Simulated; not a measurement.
# Te2Pd (Merenskyite) (P-3m1): further runs

One crystal, Te2Pd (Merenskyite), is run at these levels: PBE; tasks: single point, equation of state.

Everything below comes from runs of the program. Logs are shortened: lines on timing, memory, paths and dates and some standing lists are left out, and cuts for length are marked.

### Step 1. The crystal as given

Symmetry: P-3m1, No. 164, trigonal system. The conventional cell has a = 4.037 Å, b = 4.037 Å, c = 5.126 Å, α = 90.00°, β = 90.00°, γ = 120.00°. Te (site symmetry 3m) is surrounded by 3 Pd at 2.66 Å. Around Pd (site symmetry -3m) lie 6 Te at 2.66 Å.

### Step 2. Single point, PBE, 22.66 Å³/atom (volume scaled by 0.94)

input.yaml

```yaml
crystal:
  lattice:
    - [3.9540993278, 0.0, 0.0]
    - [-1.9770496639, 3.424350467, 0.0]
    - [0.0, 0.0, 5.0215543105]
  atoms:
    - { symbol: Te, position: [0.6666666667, 0.3333333333, 0.75] }
    - { symbol: Te, position: [0.3333333333, 0.6666666667, 0.25] }
    - { symbol: Pd, position: [0.0, 0.0, 0.0] }
hamiltonian:
  xc: pbe
  pseudopotentials: { kind: paw, core: small }
kpoints:
  mp_grid: { grid: [8, 8, 5] }
scf:
  occupations: { method: fermi_dirac, width: 0.05 }
output:
  forces: true
  stress: true
  eigenvalues: true
  write_density: true
  write_potential: true
  elf: true
  volumetric_format: npy
```

Potentials or basis: built-in PAW.

Started as:

```console
> dft run input.yaml --threads 2 --pin off --max-ram 5120MiB --backend cpu --events-out ev --progress --plain --runs-dir out
```

Log:

```text
Warning: of Pd the run reads no dataset of the core that `hamiltonian.pseudopotentials.core` asks for: this build lists none beside the file that it uses, or the input names that file
Warning: RAYON_NUM_THREADS=2 ignored (pool sized by the plan → 2); use --threads N
Engine: dft, aarch64-unknown-linux-gnu
Pseudopotentials: kind: paw
Pseudopotential: Te, paw, valence charge 16, recommended cutoff 420 eV (normal), Te.paw
Pseudopotential: Pd, paw, valence charge 18, recommended cutoff 420 eV (normal), Pd.paw
Functional definition: PBE
  parameter kappa = 0.804
  parameter beta = 0.06672455060314922
  exchange = pbe_x(kappa = kappa, mu = beta*pi^2/3)
  correlation = pbe_c(beta = beta)
Crystal: 3 atoms, lattice volume = 67.993 Å³
Basis set: ecut = 420 eV, 1361 PW (Γ), exchange–correlation on 54×54×72 points (8 copies of the dense FFT grid, shifted against one another)
Bands: 30, of which v1, the nominal top of the filled ones, is band 25 counted from 1 (24 counted from 0)
Symmetry: 12 space group operations
Space group: P-3m1 (ITA 164), of the structure as read, at distance tolerance 4.1e-5 Å
k-points: 40 of 320
Non-local potential: Te, projectors of the file, l = 0: 2, l = 1: 2, l = 2: 2, l = 3: 2
Non-local potential: Pd, projectors of the file, l = 0: 2, l = 1: 2, l = 2: 2, l = 3: 1
PAW form: soft (Blöchl's): semilocal exchange-correlation on the pseudo side does not see the compensation charge
PAW one-centre angular grid: Te, 590 points (default); XC on 64 Gauss nodes
PAW one-centre angular grid: Pd, 590 points (default); XC on 64 Gauss nodes
Initial density: superposition of atomic densities (neutral atoms: chi_scale 0, normalization atom), corrected by the library's trained network
Initial wavefunctions: pseudopotential atomic-orbital guess
Functional: x = pbe(κ = 0.804, μ = 0.2195149727645171), c = pbe(β = 0.06672455060314922)
SCF iter   1: F=—  HF=-20933.339351 eV  |F-HF|=—  |Δ(HF+E_count)|=         —  Δρ=2.36e-3  dr2=4.56e-3  ethr=1.77e-3  ⟨swp⟩=6.5  Hψ=5276  notcnv=0
preconditioner: auto → LDOS  [metal: Δε(μ)=0.042 eV  Ē_g=9.361 eV  σ=0.050 eV  W_gap=0.21  n_scr=22 (ndim 8)  ℏωp=21.1 eV  f_vac=0.011  D(μ)=2.00/eV (n_scr^D=20)  β→1.0]
SCF iter   2: F=—  HF=-20933.340210 eV  |F-HF|=—  |Δ(HF+E_count)|=   8.59e-4  Δρ=4.83e-4  dr2=1.57e-4  ethr=9.11e-6  ⟨swp⟩=2.0  Hψ=2120  notcnv=0  defer=1
SCF iter   3: F=—  HF=-20933.340281 eV  |F-HF|=—  |Δ(HF+E_count)|=   7.13e-5  Δρ=4.18e-4  dr2=1.05e-4  ethr=3.14e-7  ⟨swp⟩=2.0  Hψ=2197  notcnv=0  defer=1
SCF iter   4: F=—  HF=-20933.340253 eV  |F-HF|=—  |Δ(HF+E_count)|=   2.80e-5  Δρ=6.06e-5  dr2=4.10e-6  ethr=2.09e-7  ⟨swp⟩=2.0  Hψ=2155  notcnv=0  defer=1
SCF iter   5: F=—  HF=-20933.340255 eV  |F-HF|=—  |Δ(HF+E_count)|=   1.73e-6  Δρ=2.06e-5  dr2=2.20e-7  ethr=8.20e-9  ⟨swp⟩=2.0  Hψ=2037  notcnv=0  defer=1
SCF iter   6: F=-20933.340255 eV  HF=-20933.340255 eV  |F-HF|=1.96e-10  |Δ(HF+E_count)|=   9.23e-8  Δρ=4.46e-6  dr2=1.26e-8  ethr=2.00e-10  ⟨swp⟩=10.6  Hψ=8319  notcnv=0
SCF 1 converged in 6 iterations: F = -20933.340255 eV  dr2 = 1.26e-8
SCF converged after 6 iterations
Free energy (F): -20933.340255 eV
Harris-Foulkes:  -20933.340255 eV  (|F-HF|=1.96e-10)
Internal energy: -20933.325037 eV  (E = F + TS)
E sigma→0 (E₀):  -20933.332646 eV
Entropy (-TS):   -0.015218 eV (-5.073 meV/atom)
Fermi energy:    14.444023 eV
--- Per-component energies (eV) ---
  E_band       = -629.149803
  E_kinetic    = 882.351010
  E_local      = -4667.797372  (includes V_loc(G=0)·N_el)
  E_nonlocal   = -404.083830
  E_hartree    = 2537.649535
  E_xc         = -421.121423
  E_vxc        = -425.224501  (∫ρ·V_xc dr)
  E_paw        = -13075.245763  (= ΣΔE_a)
  E_vpaw       = -1089.699477  (= ΣTr[D̂ρ^β])
  E_aug_tail   = -0.000142  (compensation charges beyond the density's cutoff)
  E_ewald      = -5785.077052
  E_smearing   = -0.015218  (= −TS)
  E_closure    = 0.000000  (closes the sum)
  Σ components = -20933.340255   (vs F -20933.340255, Δ=0.00e0)
--- Forces (eV/Å), atoms counted from 1 ---
  atom   1  Te    -0.00000000    -0.00000000    -1.62804926
  atom   2  Te     0.00000000     0.00000000     1.62804926
  atom   3  Pd    -0.00000000    -0.00000000     0.00000000
  max |Σ_I F_I| component: 2.22e-16 eV/Å
--- Stress (GPa, compression-positive) ---
       16.022709      -0.000000       0.000000
        0.000000      16.022709       0.000000
        0.000000       0.000000      12.320491
  P = ⅓ Tr σ = 14.7886 GPa (147.886 kbar)
--- Band table (eV; the first three rows and the last of 40) ---
  k-point 0: bands = ["-71.2894", "-37.0859", "-37.0859", "-36.9494", "-23.1276", "-23.1276", "-23.1180", "-23.1112", "-23.0954", "-23.0954", "-23.0889", "-23.0889", "-23.0844", "-23.0844", "0.1537", "4.0007", "7.6409", "8.4679", "8.4679", "10.3601", "10.3601", "11.7815", "14.2003", "14.2003", "15.3016", "15.3016", "16.2779", "17.3118", "20.0696", "20.7235"]
  k-point 1: bands = ["-71.2894", "-37.0859", "-37.0859", "-36.9494", "-23.1251", "-23.1251", "-23.1173", "-23.1118", "-23.1003", "-23.1003", "-23.0889", "-23.0889", "-23.0820", "-23.0820", "0.3532", "3.3140", "8.4442", "8.4984", "8.4984", "10.3477", "10.3477", "11.8703", "13.8934", "13.8934", "15.4890", "15.7284", "15.7284", "17.5944", "20.3697", "20.3697"]
  k-point 2: bands = ["-71.2894", "-37.0859", "-37.0859", "-36.9494", "-23.1185", "-23.1185", "-23.1156", "-23.1134", "-23.1094", "-23.1094", "-23.0890", "-23.0890", "-23.0795", "-23.0795", "0.8792", "2.2365", "8.5492", "8.5492", "9.6109", "10.3295", "10.3295", "12.2465", "13.5545", "13.5545", "14.0024", "16.3262", "16.3262", "18.5926", "19.8464", "19.8464"]
  k-point 39: bands = ["-71.2893", "-37.0891", "-37.0881", "-36.9491", "-23.1219", "-23.1214", "-23.1189", "-23.1068", "-23.1029", "-23.1025", "-23.0866", "-23.0847", "-23.0845", "-23.0804", "2.5602", "2.6943", "7.8908", "8.2079", "9.2252", "9.8832", "10.2706", "10.5604", "10.7686", "11.4408", "11.7869", "16.3359", "16.9270", "20.8549", "21.0461", "22.1839"]
```

It took 2.9 s on 2 threads of Arm Neoverse V1, shared host; peak memory 0.38 GiB.

What came out:

```yaml
Free_energy: -20933.3403 eV
Pressure: 14.8 GPa
Largest_force: 1.628 eV/Å
Band_gap_on_the_k_mesh: none (metal or under the smearing width)
```

Caveat: the cell's inner coordinates are idealised or old, which leaves forces on the atoms.

### Step 3. Single point, PBE, 23.15 Å³/atom (volume scaled by 0.96)

input.yaml, as its differences from that of step 2:

```diff
@@ -2,5 +2,5 @@
   lattice:
-    - [3.9540993278, 0.0, 0.0]
-    - [-1.9770496639, 3.424350467, 0.0]
-    - [0.0, 0.0, 5.0215543105]
+    - [3.9819460152, 0.0, 0.0]
+    - [-1.9909730076, 3.4484664057, 0.0]
+    - [0.0, 0.0, 5.0569185342]
   atoms:
```

Potentials or basis: built-in PAW.

Started as:

```console
> dft run input.yaml --threads 2 --pin off --max-ram 5120MiB --backend cpu --events-out ev --progress --plain --runs-dir out
```

Wall time 2.9 s (2 threads of Arm Neoverse V1, shared host); peak memory 0.38 GiB.

Results (log left out):

```yaml
Free_energy: -20933.4603 eV
Pressure: 11.8 GPa
Largest_force: 1.379 eV/Å
Band_gap_on_the_k_mesh: none (metal or under the smearing width)
```

Caveat: the cell's inner coordinates are idealised or old, which leaves forces on the atoms.

### Step 4. Single point, PBE, 23.63 Å³/atom (volume scaled by 0.98)

input.yaml, as its differences from that of step 3:

```diff
@@ -2,5 +2,5 @@
   lattice:
-    - [3.9819460152, 0.0, 0.0]
-    - [-1.9909730076, 3.4484664057, 0.0]
-    - [0.0, 0.0, 5.0569185342]
+    - [4.0094085797, 0.0, 0.0]
+    - [-2.0047042898, 3.4722496842, 0.0]
+    - [0.0, 0.0, 5.0917949365]
   atoms:
@@ -20,5 +20 @@
   eigenvalues: true
-  write_density: true
-  write_potential: true
-  elf: true
-  volumetric_format: npy
```

Started as:

```console
> dft run input.yaml --threads 2 --pin off --max-ram 5120MiB --backend cpu --events-out ev --progress --plain --runs-dir out
```

It took 2.2 s on 2 threads of Arm Neoverse V1, shared host; peak memory 0.38 GiB.

The run converged. Its results:

```
Free energy            : -20933.5552 eV
Pressure               : 9.2 GPa
Largest force          : 1.151 eV/Å
Band gap on the k mesh : none (metal or under the smearing width)
```

Caveat: the cell's inner coordinates are idealised or old, which leaves forces on the atoms.

### Step 5. Single point, PBE, 24.11 Å³/atom

input.yaml, as its differences from that of step 4:

```diff
@@ -2,5 +2,5 @@
   lattice:
-    - [4.0094085797, 0.0, 0.0]
-    - [-2.0047042898, 3.4722496842, 0.0]
-    - [0.0, 0.0, 5.0917949365]
+    - [4.0365, 0.0, 0.0]
+    - [-2.01825, 3.4957115424, 0.0]
+    - [0.0, 0.0, 5.1262]
   atoms:
```

Started as:

```console
> dft run input.yaml --threads 2 --pin off --max-ram 5120MiB --backend cpu --events-out ev --progress --plain --runs-dir out
```

Wall time 2.2 s (2 threads of Arm Neoverse V1, shared host); peak memory 0.38 GiB.

The run converged. Its results:

| Item | Value |
| --- | --- |
| Free energy | -20933.6276 eV |
| Pressure | 6.9 GPa |
| Largest force | 0.943 eV/Å |
| Band gap on the k mesh | none (metal or under the smearing width) |

Caveat: the cell's inner coordinates are idealised or old, which leaves forces on the atoms.

### Step 6. Single point, PBE, 24.59 Å³/atom (volume scaled by 1.02)

input.yaml, as its differences from that of step 5:

```diff
@@ -2,5 +2,5 @@
   lattice:
-    - [4.0365, 0.0, 0.0]
-    - [-2.01825, 3.4957115424, 0.0]
-    - [0.0, 0.0, 5.1262]
+    - [4.0632325671, 0.0, 0.0]
+    - [-2.0316162836, 3.5188626247, 0.0]
+    - [0.0, 0.0, 5.1601493337]
   atoms:
```

Potentials or basis: built-in PAW.

Started as:

```console
> dft run input.yaml --threads 2 --pin off --max-ram 5120MiB --backend cpu --events-out ev --progress --plain --runs-dir out
```

Run time: 2.3 s. Hardware: 2 threads of Arm Neoverse V1, shared host; peak memory 0.38 GiB.

It converged, with:

| Quantity | Value |
| --- | --- |
| Free energy | -20933.6800 eV |
| Pressure | 4.8 GPa |
| Largest force | 0.752 eV/Å |
| Band gap on the k mesh | none (metal or under the smearing width) |

Caveat: the cell's inner coordinates are idealised or old, which leaves forces on the atoms.

### Step 7. Single point, PBE, 25.08 Å³/atom (volume scaled by 1.04)

input.yaml, as its differences from that of step 6:

```diff
@@ -2,5 +2,5 @@
   lattice:
-    - [4.0632325671, 0.0, 0.0]
-    - [-2.0316162836, 3.5188626247, 0.0]
-    - [0.0, 0.0, 5.1601493337]
+    - [4.0896179335, 0.0, 0.0]
+    - [-2.0448089668, 3.5417130222, 0.0]
+    - [0.0, 0.0, 5.1936577359]
   atoms:
```

Started as:

```console
> dft run input.yaml --threads 2 --pin off --max-ram 5120MiB --backend cpu --events-out ev --progress --plain --runs-dir out
```

Run time: 2.3 s. Hardware: 2 threads of Arm Neoverse V1, shared host; peak memory 0.38 GiB.

It converged, with:

| Property | Result |
| --- | --- |
| Free energy | -20933.7145 eV |
| Pressure | 2.9 GPa |
| Largest force | 0.578 eV/Å |
| Band gap on the k mesh | none (metal or under the smearing width) |

Caveat: the cell's inner coordinates are idealised or old, which leaves forces on the atoms.

### Step 8. Single point, PBE, 25.56 Å³/atom (volume scaled by 1.06)

input.yaml, as its differences from that of step 7:

```diff
@@ -2,5 +2,5 @@
   lattice:
-    - [4.0896179335, 0.0, 0.0]
-    - [-2.0448089668, 3.5417130222, 0.0]
-    - [0.0, 0.0, 5.1936577359]
+    - [4.1156671577, 0.0, 0.0]
+    - [-2.0578335789, 3.5642723121, 0.0]
+    - [0.0, 0.0, 5.2267392503]
   atoms:
```

Started as:

```console
> dft run input.yaml --threads 2 --pin off --max-ram 5120MiB --backend cpu --events-out ev --progress --plain --runs-dir out
```

Wall time 2.3 s (2 threads of Arm Neoverse V1, shared host); peak memory 0.38 GiB.

The run converged. Its results:

```
Free energy            : -20933.7328 eV
Pressure               : 1.2 GPa
Largest force          : 0.418 eV/Å
Band gap on the k mesh : none (metal or under the smearing width)
```

Caveat: the cell's inner coordinates are idealised or old, which leaves forces on the atoms.

### Step 9. Equation of state, PBE

Potentials or basis: built-in PAW small core.

This step only gathers the single runs of the series.

Results:

- Equilibrium volume: 25.94 Å³/atom (rough: see the caveat)
- Bulk modulus at fixed shape and positions: 78 GPa (rough)

Energy against volume, from the lowest point:
| volume (Å³/atom) | energy (meV/atom) |
| --- | --- |
| 22.664 | 130.86 |
| 23.147 | 90.86 |
| 23.629 | 59.22 |
| 24.111 | 35.07 |
| 24.593 | 17.60 |
| 25.075 | 6.13 |
| 25.558 | 0.00 |

Caveat: the minimum lies near or beyond the end of the volumes run; the cell was scaled at fixed shape and fractional positions, which overstates the stiffness of a crystal with free parameters, most of all of layers and chains; the cell's inner coordinates are idealised or old, which leaves forces on the atoms. The run has no spin-orbit coupling, so splittings on Te are missing.
